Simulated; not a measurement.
The system is Co3W.

```xyz
4
Lattice="3.5669 0.0000 0.0000 0.0000 3.5669 0.0000 0.0000 0.0000 3.5669" Properties=species:S:1:pos:R:3 pbc="T T T"
W     0.0000    0.0000    0.0000
Co    0.0000    1.7834    1.7834
Co    1.7834    0.0000    1.7834
Co    1.7834    1.7834    0.0000
```

The cell comes from a database or a generator and needn't be the stable form of this composition.

Base run:

```yaml
Program: an electronic-structure code
Functional: r2SCAN
Potentials_or_basis: all-electron LAPW, scalar-relativistic
Cutoff: 301 eV
Density_cutoff: 1202 eV
Basis_error_allowed: 0.002 eV/atom
k_mesh: 8 × 8 × 8
Occupations: fermi-dirac, width 0.05 eV
Spin: collinear spin, ferromagnetic start
Starting_moments: "[0.0, 2.0, 2.0, 2.0] μB"
```

Its results: pressure -0.5 GPa; net moment 1.04 μB per cell; site moments W -0.23; Co +0.48 μB.

Question: The run is repeated on the same cell with these changes: functional from r2SCAN to PBEsol. What comes out?

Answer: Pressure -4.1 GPa; net moment 0.59 μB per cell; site moments W -0.09; Co +0.24 μB.

Not every run made on this cell is shown here.

Wall-clock times with 4 atoms in the input: PBEsol band structure, 28 s; r2SCAN band structure, 47 s. They ran on 4 threads of Arm Neoverse V2. Each time covers all that its run computed. The hosts were shared, so the times are rough. The program was a development build.
